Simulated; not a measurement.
**Ti2O: stress in a strained cell**

Aim: deform Ti2O (equal xx and yy strain of +1 %) and compute stress, forces and field gradients with LAPW, PAW and all-electron datasets made for the crystal.

Program: an electronic-structure code. Level of theory: DFT PBEsol, scalar-relativistic. These are calculated values, not measurements.

**1. The system as given**

Symmetry: P-3m1, No. 164, trigonal system. Conventional cell: a = 2.919 Å, b = 2.919 Å, c = 4.713 Å, α = 90.00°, β = 90.00°, γ = 120.00°. Ti (site symmetry 3m) has 3 O at 2.14 Å in its first shell of neighbours. O (site symmetry -3m) is surrounded by 6 Ti at 2.14 Å.

Structure file:

```xyz
3
Lattice="2.9194 0.0000 0.0000 -1.4597 2.5283 0.0000 0.0000 0.0000 4.7130" Properties=species:S:1:pos:R:3 pbc="T T T"
Ti    1.4597    0.8428    1.3137
Ti    0.0000    1.6855    3.3993
O     0.0000    0.0000    0.0000
```

Atoms are numbered in the order of the input: Ti1, Ti2, O3.

**2. The deformed structure**

Space group P-3m1 before, P-3m1 after.

**3. LAPW, all electrons**

Input file input.yaml:

```yaml
crystal:
  lattice:
    - [2.948592004, 0.0, 0.0]
    - [-1.474296002, 2.5535555809, 0.0]
    - [0.0, 0.0, 4.713]
  atoms:
    - { symbol: Ti, position: [0.6666666667, 0.3333333333, 0.27874] }
    - { symbol: Ti, position: [0.3333333333, 0.6666666667, 0.72126] }
    - { symbol: O, position: [0.0, 0.0, 0.0] }
kpoints:
  mp_grid: { grid: [13, 13, 7] }
  band_path:
    path:
      - [0.0, 0.0, 0.0]
      - [0.5, 0.0, 0.0]
      - [0.3333333333, 0.3333333333, 0.0]
      - [0.0, 0.0, 0.0]
      - [0.0, 0.0, 0.5]
      - [0.5, 0.0, 0.5]
      - [0.3333333333, 0.3333333333, 0.5]
      - [0.0, 0.0, 0.5]
      - [0.5, 0.0, 0.5]
    npoints: 5
scf:
  occupations: { method: fermi_dirac, width: 0.05 }
hamiltonian:
  xc: pbesol
  pseudopotentials: { kind: all_electron, lapw: { basis_error: 0.001 } }
output:
  forces: true
  stress: true
  eigenvalues: true
```

The run is started by

```sh
$ dft run input.yaml --threads 1 --pin off --max-ram 4096MiB --backend cpu --events-out ev --progress --plain --runs-dir out
```

Log:

```text
LAPW: plane waves up to 9.459 Å⁻¹, error target 1.0e-3 eV per atom; small_component_spin mean_spin; O in spheres of 0.992 Å, 8 of its electrons in bands, Dirac shells []; Ti in spheres of 1.158 Å, 18 of its electrons in bands, Dirac shells []
Engine: dft
Pseudopotentials: kind: all_electron
Pseudopotential: Ti, LAPW, valence charge 18, Koelling and Harmon's equation, gaussian nucleus
Pseudopotential: O, LAPW, valence charge 8, Koelling and Harmon's equation, gaussian nucleus
Functional definition: PBEsol
  exchange = pbesol_x
  correlation = pbesol_c
Crystal: 3 atoms, lattice volume = 35.486 Å³
Basis set: ecut = 340.8936834084832 eV, 537 PW (Γ), exchange–correlation at level 2
Bands: 27, of which v1, the nominal top of the filled ones, is band 22 counted from 1 (21 counted from 0)
Symmetry: 12 space group operations
Space group: P-3m1 (ITA 164), of the structure as read, at distance tolerance 3.3e-5 Å
k-points: 126 of 1183
Non-local potential: Ti, projectors of the file, none
Non-local potential: O, projectors of the file, none
Initial density: superposition of atomic densities (chi_scale 0.1, normalization cell, long waves kept (reshape's long-wave potential 0.16 eV rms))
Initial wavefunctions: plane waves of lowest kinetic energy (no species holds an atomic orbital)
Functional: x = pbesol(κ = 0.804, μ = 0.12345679012345678), c = pbesol(β = 0.046)
iter 1 solved again at ethr=5.48e-3 eV; its pass at ethr=1.00e-1 eV (dr2=2.41e0 eV) is discarded
SCF iter   1: F=—  HF=-48461.437543 eV  |F-HF|=—  |Δ(HF+E_count)|=         —  Δρ=7.87e-2  dr2=2.41e0  ethr=5.48e-3  ⟨swp⟩=2.0  Hψ=22000  notcnv=0
preconditioner: auto → Kerker (q_TF=auto, 2.828 Å⁻¹)  [metal: Δε(μ)=0.047 eV  Ē_g=9.314 eV  σ=0.050 eV  W_gap=0.23  n_scr=22 (ndim 8)  ℏωp=23.3 eV  f_vac=0.000  D(μ)=0.74/eV (n_scr^D=2)]
SCF iter   2: F=—  HF=-48460.460770 eV  |F-HF|=—  |Δ(HF+E_count)|=   9.77e-1  Δρ=3.00e-2  dr2=1.12e0  ethr=5.48e-3  ⟨swp⟩=3.0  Hψ=10806  notcnv=0
SCF iter   3: F=—  HF=-48460.191047 eV  |F-HF|=—  |Δ(HF+E_count)|=   2.70e-1  Δρ=2.89e-2  dr2=5.76e-1  ethr=2.53e-3  ⟨swp⟩=2.1  Hψ=10465  notcnv=0
SCF iter   4: F=—  HF=-48460.066873 eV  |F-HF|=—  |Δ(HF+E_count)|=   1.24e-1  Δρ=8.97e-3  dr2=1.08e-1  ethr=1.31e-3  ⟨swp⟩=2.0  Hψ=11093  notcnv=0
SCF iter   5: F=—  HF=-48460.038543 eV  |F-HF|=—  |Δ(HF+E_count)|=         —  Δρ=4.42e-3  dr2=1.51e-2  ethr=2.45e-4  ⟨swp⟩=3.0  Hψ=11429  notcnv=0
the basis was enlarged: its passes take 118.1 KiB over the memory plan, 1 of 1 planned eigensolver slots
iter 6 solved again at ethr=1.83e-6 eV; its pass at ethr=3.44e-5 eV (dr2=8.07e-4 eV) is discarded
SCF iter   6: F=—  HF=-48460.033486 eV  |F-HF|=—  |Δ(HF+E_count)|=   5.06e-3  Δρ=1.13e-3  dr2=8.01e-4  ethr=1.83e-6  ⟨swp⟩=2.0  Hψ=18139  notcnv=0
SCF iter   7: F=—  HF=-48460.033042 eV  |F-HF|=—  |Δ(HF+E_count)|=   4.44e-4  Δρ=4.72e-4  dr2=1.01e-4  ethr=1.82e-6  ⟨swp⟩=3.0  Hψ=11036  notcnv=0
SCF iter   8: F=—  HF=-48460.032973 eV  |F-HF|=—  |Δ(HF+E_count)|=   6.88e-5  Δρ=2.75e-4  dr2=4.54e-5  ethr=2.29e-7  ⟨swp⟩=2.0  Hψ=10631  notcnv=0
SCF iter   9: F=—  HF=-48460.032956 eV  |F-HF|=—  |Δ(HF+E_count)|=   1.75e-5  Δρ=1.26e-4  dr2=9.51e-6  ethr=1.03e-7  ⟨swp⟩=2.1  Hψ=10639  notcnv=0
SCF iter  10: F=—  HF=-48460.032952 eV  |F-HF|=—  |Δ(HF+E_count)|=   3.71e-6  Δρ=1.74e-5  dr2=1.42e-7  ethr=2.16e-8  ⟨swp⟩=2.1  Hψ=10644  notcnv=0
SCF iter  11: F=-48460.032952 eV  HF=-48460.032952 eV  |F-HF|=1.47e-8  |Δ(HF+E_count)|=   2.44e-8  Δρ=5.45e-6  dr2=1.36e-8  ethr=3.22e-10  ⟨swp⟩=2.1  Hψ=10639  notcnv=0
SCF 1 converged in 11 iterations: F = -48460.032952 eV  dr2 = 1.36e-8
NSCF: frozen V_eff on 41 k-points
SCF converged after 11 iterations
Free energy (F): -48460.032952 eV
Harris-Foulkes:  -48460.032952 eV  (|F-HF|=1.47e-8)
Internal energy: -48460.025702 eV  (E = F + TS)
E sigma→0 (E₀):  -48460.029327 eV
Entropy (-TS):   -0.007250 eV (-2.417 meV/atom)
Fermi energy:    16.085544 eV
--- Per-component energies (eV) ---
  E_band       = -6281.298128
  E_kinetic    = 48897.588416
  E_xc         = -2471.688306
  E_electrostatic = -94885.925812  (all electrons and nuclei)
  E_smearing   = -0.007250  (= −TS)
  E_closure    = 0.000000  (closes the sum)
  E_atoms      = -48434.729578  (free atoms, spherical and without spin; not in F)
  Σ components = -48460.032952   (vs F -48460.032952, Δ=0.00e0)
  Basis errors (estimates in eV, not in F): energy 3.4e-4 per atom: plane waves 2.6e-4 (1.4e-4 summed), levels above the bands 2.6e-16, relativity 3.0e-8, radial functions 7.8e-5, core shells 1.1e-6; eigenvalues (radial functions only) 4.8e-7; not estimated: angular momenta, meshes, grids; target (lapw.basis_error) 1.0e-3; muffin-tin radii O 0.992 Å, Ti 1.158 Å
--- Forces (eV/Å), atoms counted from 1 ---
  atom   1  Ti    -0.00000000     0.00000000    -1.37209149
  atom   2  Ti     0.00000000    -0.00000000     1.37209149
  atom   3  O      0.00000000     0.00000000     0.00000000
  max |Σ_I F_I| component: 4.63e-18 eV/Å
--- Stress (GPa, compression-positive) ---
       -2.031125       0.000000       0.000000
       -0.000000      -2.031125      -0.000000
        0.000000       0.000000       5.270592
  P = ⅓ Tr σ = 0.4028 GPa (4.028 kbar)
--- Band table (eV; the first three rows and the last of 126) ---
  k-point 0: bands = ["-490.4785", "-422.1289", "-422.1289", "-422.1184", "-422.1184", "-422.1184", "-422.1184", "-40.8639", "-40.6866", "-17.6870", "-16.9536", "-16.9536", "-16.8269", "-16.8269", "-16.8264", "-4.8289", "8.5267", "10.3278", "10.3278", "12.3385", "15.6575", "16.4454", "16.4711", "16.4711", "16.9684", "16.9684", "17.3606"]
  k-point 1: bands = ["-490.4785", "-422.1289", "-422.1289", "-422.1184", "-422.1184", "-422.1184", "-422.1184", "-40.8588", "-40.6919", "-17.6506", "-16.9511", "-16.9511", "-16.8678", "-16.8294", "-16.8294", "-4.8150", "8.4205", "10.3093", "10.3093", "12.5896", "15.4269", "16.4563", "16.4563", "16.7066", "16.9221", "16.9221", "17.6069"]
  k-point 2: bands = ["-490.4785", "-422.1289", "-422.1289", "-422.1184", "-422.1184", "-422.1184", "-422.1184", "-40.8459", "-40.7052", "-17.5502", "-16.9793", "-16.9451", "-16.9451", "-16.8354", "-16.8354", "-4.7835", "8.2079", "10.2689", "10.2689", "13.2084", "15.0473", "16.2751", "16.2751", "17.1271", "17.2722", "17.2722", "17.9427"]
  k-point 125: bands = ["-490.4785", "-422.1289", "-422.1289", "-422.1184", "-422.1184", "-422.1184", "-422.1184", "-40.6969", "-40.6856", "-17.4459", "-17.4427", "-17.3210", "-17.1904", "-16.9312", "-16.9132", "-4.2851", "8.4353", "8.7624", "9.2802", "14.4319", "15.1565", "15.1861", "17.2795", "17.4187", "17.8601", "18.7647", "18.8522"]
```

Wall time 77 s (1 thread of Intel Xeon Platinum 8259CL at 2.50GHz (Skylake/Cascade Lake), shared host); peak memory 0.64 GiB.

Result: pressure 0.40 GPa; no gap; largest force 1.372 eV/Å.

**4. PAW with frozen cores**

Input file input.yaml:

```yaml
crystal:
  lattice:
    - [2.948592004, 0.0, 0.0]
    - [-1.474296002, 2.5535555809, 0.0]
    - [0.0, 0.0, 4.713]
  atoms:
    - { symbol: Ti, position: [0.6666666667, 0.3333333333, 0.27874] }
    - { symbol: Ti, position: [0.3333333333, 0.6666666667, 0.72126] }
    - { symbol: O, position: [0.0, 0.0, 0.0] }
kpoints:
  mp_grid: { grid: [13, 13, 7] }
scf:
  occupations: { method: fermi_dirac, width: 0.05 }
hamiltonian:
  xc: pbesol
  pseudopotentials: { kind: paw }
output:
  forces: true
  stress: true
  eigenvalues: true
  efg: { contact_densities: true }
```

The run is started by

```sh
$ dft run input.yaml --threads 1 --pin off --max-ram 4096MiB --backend cpu --events-out ev --progress --plain --runs-dir out
```

Log:

```text
[... 1 set-up line as earlier in the session ...]
Pseudopotentials: kind: paw
Pseudopotential: Ti, paw, valence charge 12, recommended cutoff 420 eV (normal)
Pseudopotential: O, paw, valence charge 6, recommended cutoff 420 eV (normal)
[... 3 set-up lines as earlier in the session ...]
Crystal: 3 atoms, lattice volume = 35.486 Å³
Basis set: ecut = 420 eV, 687 PW (Γ), exchange–correlation on 40×40×64 points (8 copies of the dense FFT grid, shifted against one another)
Bands: 19, of which v1, the nominal top of the filled ones, is band 15 counted from 1 (14 counted from 0)
[... 2 set-up lines as earlier in the session ...]
k-points: 126 of 1183
Non-local potential: Ti, projectors of the file, l = 0: 3, l = 1: 2, l = 2: 3, l = 3: 1
Non-local potential: O, projectors of the file, l = 0: 2, l = 1: 2, l = 2: 1
PAW form: soft (Blöchl's): semilocal exchange-correlation on the pseudo side does not see the compensation charge
PAW frozen core: Ti, regenerated for the run's functional, and the local potential with it (the file was generated under x = pbe(κ = 0.804, μ = 0.2195149727645171), c = pbe(β = 0.06672455060314922))
PAW frozen core: O, regenerated for the run's functional, and the local potential with it (the file was generated under x = pbe(κ = 0.804, μ = 0.2195149727645171), c = pbe(β = 0.06672455060314922))
PAW one-centre angular grid: Ti, 590 points (default); XC on 64 Gauss nodes
PAW one-centre angular grid: O, 110 points (default); XC on 64 Gauss nodes
Initial density: superposition of atomic densities (neutral atoms: chi_scale 0, normalization atom), corrected by the library's trained network
Initial wavefunctions: pseudopotential atomic-orbital guess
[... 1 set-up line as earlier in the session ...]
SCF iter   1: F=—  HF=-5511.741868 eV  |F-HF|=—  |Δ(HF+E_count)|=         —  Δρ=1.32e-2  dr2=6.03e-2  ethr=1.77e-3  ⟨swp⟩=4.2  Hψ=8941  notcnv=0
preconditioner: auto → none  [metal: Δε(μ)=0.048 eV  Ē_g=7.986 eV  σ=0.050 eV  W_gap=0.23  n_scr=8 (ndim 8)  ℏωp=23.3 eV  f_vac=0.000  D(μ)=0.83/eV (n_scr^D=2)  sad-step TF]
SCF iter   2: F=—  HF=-5511.730785 eV  |F-HF|=—  |Δ(HF+E_count)|=   1.11e-2  Δρ=6.08e-3  dr2=1.83e-2  ethr=2.01e-4  ⟨swp⟩=2.0  Hψ=3859  notcnv=0
SCF iter   3: F=—  HF=-5511.726867 eV  |F-HF|=—  |Δ(HF+E_count)|=   3.92e-3  Δρ=1.34e-3  dr2=1.01e-3  ethr=6.11e-5  ⟨swp⟩=2.0  Hψ=3645  notcnv=0
SCF iter   4: F=—  HF=-5511.726621 eV  |F-HF|=—  |Δ(HF+E_count)|=   2.45e-4  Δρ=3.93e-4  dr2=4.73e-5  ethr=3.37e-6  ⟨swp⟩=2.0  Hψ=3773  notcnv=0
SCF iter   5: F=—  HF=-5511.726601 eV  |F-HF|=—  |Δ(HF+E_count)|=   2.07e-5  Δρ=1.31e-4  dr2=4.97e-6  ethr=1.58e-7  ⟨swp⟩=2.0  Hψ=3703  notcnv=0
SCF iter   6: F=-5511.726601 eV  HF=-5511.726600 eV  |F-HF|=1.39e-7  |Δ(HF+E_count)|=   1.93e-7  Δρ=2.82e-5  dr2=8.19e-8  ethr=3.33e-10  ⟨swp⟩=3.2  Hψ=10389  notcnv=0
SCF 1 converged in 6 iterations: F = -5511.726601 eV  dr2 = 8.19e-8
SCF converged after 6 iterations
Free energy (F): -5511.726601 eV
Harris-Foulkes:  -5511.726600 eV  (|F-HF|=1.39e-7)
Internal energy: -5511.719355 eV  (E = F + TS)
E sigma→0 (E₀):  -5511.722978 eV
Entropy (-TS):   -0.007245 eV (-2.415 meV/atom)
Fermi energy:    15.662482 eV
--- Per-component energies (eV) ---
  E_band       = -247.557577
  E_kinetic    = 723.639432
  E_local      = -1691.918352  (includes V_loc(G=0)·N_el)
  E_nonlocal   = 65.764785
  E_hartree    = 685.392432
  E_xc         = -268.644145
  E_vxc        = -339.778832  (∫ρ·V_xc dr)
  E_paw        = -2197.046999  (= ΣΔE_a)
  E_vpaw       = -376.048882  (= ΣTr[D̂ρ^β])
  E_aug_tail   = 0.002620  (compensation charges beyond the density's cutoff)
  E_ewald      = -2829.223185
  E_core_change = 0.314057  (= ΣΔE_core)
  E_smearing   = -0.007245  (= −TS)
  E_closure    = -0.000000  (closes the sum)
  Σ components = -5511.726601   (vs F -5511.726601, Δ=0.00e0)
--- Forces (eV/Å), atoms counted from 1 ---
  atom   1  Ti    -0.00000000     0.00000000    -1.37026287
  atom   2  Ti     0.00000000    -0.00000000     1.37026287
  atom   3  O     -0.00000000    -0.00000000     0.00000000
  max |Σ_I F_I| component: 2.22e-16 eV/Å
--- Stress (GPa, compression-positive) ---
       -2.039950       0.000000       0.000000
        0.000000      -2.039950       0.000000
        0.000000       0.000000       5.292541
  P = ⅓ Tr σ = 0.4042 GPa (4.042 kbar)
--- PAW observables at the nuclei: V_zz in 10²¹ V/m², potentials from the cell's mean, atoms counted from 1 ---
  atom   1  Ti V_zz =    -0.849006   η = 0.0000   by run symmetry: allowed
            electrostatic potential = -2533.206978 V   contact ρ = 56640.886213 e/Å³
  atom   2  Ti V_zz =    -0.849006   η = 0.0000   by run symmetry: allowed
            electrostatic potential = -2533.206978 V   contact ρ = 56640.886213 e/Å³
  atom   3  O  V_zz =    -0.792636   η = 0.0000   by run symmetry: allowed
            electrostatic potential = -626.990334 V   contact ρ = 2143.167256 e/Å³
--- Band table (eV; the first three rows and the last of 126) ---
  k-point 0: bands = ["-41.2866", "-41.1094", "-18.1091", "-17.3743", "-17.3743", "-17.2483", "-17.2479", "-17.2479", "-5.2550", "8.1030", "9.9028", "9.9028", "11.9151", "15.2322", "16.0232", "16.0494", "16.0494", "16.5438", "16.5438"]
  k-point 1: bands = ["-41.2815", "-41.1147", "-18.0726", "-17.3719", "-17.3719", "-17.2897", "-17.2503", "-17.2503", "-5.2410", "7.9964", "9.8844", "9.8844", "12.1662", "15.0025", "16.0339", "16.0339", "16.2832", "16.4991", "16.4991"]
  k-point 2: bands = ["-41.2686", "-41.1280", "-17.9722", "-17.4012", "-17.3660", "-17.3660", "-17.2562", "-17.2562", "-5.2094", "7.7845", "9.8442", "9.8442", "12.7850", "14.6238", "15.8523", "15.8523", "16.7027", "16.8498", "16.8498"]
  k-point 125: bands = ["-41.1197", "-41.1084", "-17.8674", "-17.8641", "-17.7422", "-17.6114", "-17.3523", "-17.3344", "-4.7089", "8.0112", "8.3382", "8.8562", "14.0082", "14.7331", "14.7628", "16.8559", "16.9952", "17.4366", "18.3410"]
```

It took 5.6 s on 1 thread of Intel Xeon Platinum 8259CL at 2.50GHz (Skylake/Cascade Lake), shared host; peak memory 0.45 GiB.

In short: pressure 0.40 GPa; no gap; largest force 1.370 eV/Å; Vzz Ti1 -0.85 (η = 0.00), O3 -0.79 (η = 0.00) (10²¹ V/m²).

(Continued in part 2 of 2.)
